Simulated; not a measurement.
# TiSe2 under changes of volume

One of the cells (21.671 Å³/atom); the others are scaled copies at fixed shape and fractional positions:

```
Se Ti
1.0
     3.53600    0.00000    0.00000
    -1.76800    3.06227    0.00000
     0.00000    0.00000    6.00400
Se Ti
2 1
Direct
  0.66667 0.33333 0.74480
  0.33333 0.66667 0.25520
  0.00000 0.00000 0.00000
```

| Quantity | Value |
| --- | --- |
| Program | unnamed code |
| Functional | PBEsol |
| Potentials or basis | all-electron LAPW, scalar-relativistic |
| Cutoff | 248 eV (chosen from the basis error) |
| Basis error allowed | 0.002 eV/atom |
| k mesh | 9 × 9 × 5 |
| Occupations | fermi-dirac, width 0.05 eV |
| Spin | no spin polarisation |

```csv
volume (Å³/atom),energy over the lowest point (meV/atom),pressure (GPa),largest force (eV/Å)
20.371,6.49,3.2,0.562
20.804,0.60,1.2,0.327
21.237,0.00,-0.7,0.107
21.671,4.13,-2.3,0.096
22.104,12.56,-3.8,0.286
22.538,?,?,?
22.971,40.43,-6.4,0.627
```

Task: What does the run at 22.538 Å³/atom give?

Result: Energy over the lowest point 24.78 meV/atom; pressure -5.1 GPa; largest force 0.463 eV/Å.

Worked out: A Birch-Murnaghan fit of order 3 (a polynomial in V^(-2/3)) to the other rows has its minimum at 21.07 Å³/atom with B0 = V·E''(V) = 89 GPa and B' = 4.3 at fixed shape and positions, which overstates the stiffness. It gives 24.79 meV/atom at 22.538 Å³/atom, against the run's 24.78, and -dE/dV = -5.2 GPa, against -5.1.

Energies are extrapolated to zero smearing.

Caveats: this functional lacks dispersion, which binds the layers, so the pressure and a relaxed spacing across them are unreliable.

Cost: 7 timed runs behind this (PBEsol single point; inputs of 3 atoms) took 3.8 to 4.1 s of wall time each (median 3.9 s), on 2 threads of AMD EPYC 9R45 (Zen 5). Launch command: `dft run input.yaml --threads 2 --pin off --max-ram 6144MiB --backend cpu --events-out ev --progress --plain --runs-dir out`. The hosts were shared, and the program was a development build.
